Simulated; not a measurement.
The system is MnGe.

```
Ge Mn
1.0
     4.72500    0.00000    0.00000
     0.00000    4.72500    0.00000
     0.00000    0.00000    4.72500
Ge Mn
4 4
Direct
  0.15764 0.15764 0.15764
  0.65764 0.34236 0.84236
  0.84236 0.65764 0.34236
  0.34236 0.84236 0.65764
  0.86289 0.86289 0.86289
  0.36289 0.63711 0.13711
  0.13711 0.36289 0.63711
  0.63711 0.13711 0.36289
```

The cell is a database's computed one.

| Property | Result |
| --- | --- |
| Program | unnamed code |
| Task | relaxation of cell and atoms |
| Functional | LDA |
| Potentials or basis | built-in PAW |
| Cutoff | 420 eV (not typed: the program's choice for these potentials) |
| k mesh | 6 × 6 × 6 |
| Occupations | fermi-dirac, width 0.05 eV |
| Spin | collinear spin, ferromagnetic start |
| Starting moments | [0.0, 0.0, 0.0, 0.0, 4.0, 4.0, 4.0, 4.0] μB |

At the start: volume 13.19 Å³/atom.

How do energy, volume and symmetry change on relaxing?

It ends after 6 steps and the volume is 12.10 Å³/atom (-8.3 %); space group P2_13 (No. 198, to 0.05 Å); moment 3.81 μB per cell.

Step by step:
```
step  energy change (eV)  largest force (eV/Å)  volume (Å³)
   1              0.0000                0.1625       105.49
   2             -0.2821                0.3589        99.72
   3             -0.3569                0.0693        97.10
   4             -0.3584                0.0065        96.72
   5             -0.3584                0.0001        96.77
   6             -0.3556                0.0003        96.77
```

Final structure:
```cif
data_structure
_symmetry_space_group_name_H-M 'P 1'
_symmetry_Int_Tables_number 1
_cell_length_a 4.5910
_cell_length_b 4.5910
_cell_length_c 4.5910
_cell_angle_alpha 90.000
_cell_angle_beta 90.000
_cell_angle_gamma 90.000
_cell_volume 96.77
loop_
_atom_site_label
_atom_site_type_symbol
_atom_site_fract_x
_atom_site_fract_y
_atom_site_fract_z
_atom_site_occupancy
Ge1 Ge 0.15715 0.15715 0.15715 1
Ge2 Ge 0.65715 0.34285 0.84285 1
Ge3 Ge 0.84285 0.65715 0.34285 1
Ge4 Ge 0.34285 0.84285 0.65715 1
Mn1 Mn 0.86438 0.86438 0.86438 1
Mn2 Mn 0.36438 0.63562 0.13562 1
Mn3 Mn 0.13562 0.36438 0.63562 1
Mn4 Mn 0.63562 0.13562 0.36438 1
```

Caveat: the plane-wave basis is chosen anew once the cell has moved, so the energies of steps on either side of that aren't comparable; the PAW data sets come from PBE, with cores solved anew for the run's functional, which leaves a small shift of forces and pressure.

Time and hardware: the LDA cell relaxation behind this (8 atoms in its input) needed 3 min of wall time on 4 threads of Intel Xeon at 2.5 GHz (Skylake/Cascade Lake), with a peak memory of 0.74 GiB. The command was `dft run input.yaml --threads 4 --pin off --max-ram 11264MiB --backend cpu --events-out ev --progress --plain --runs-dir out`. The host was shared, and the program was a development build.
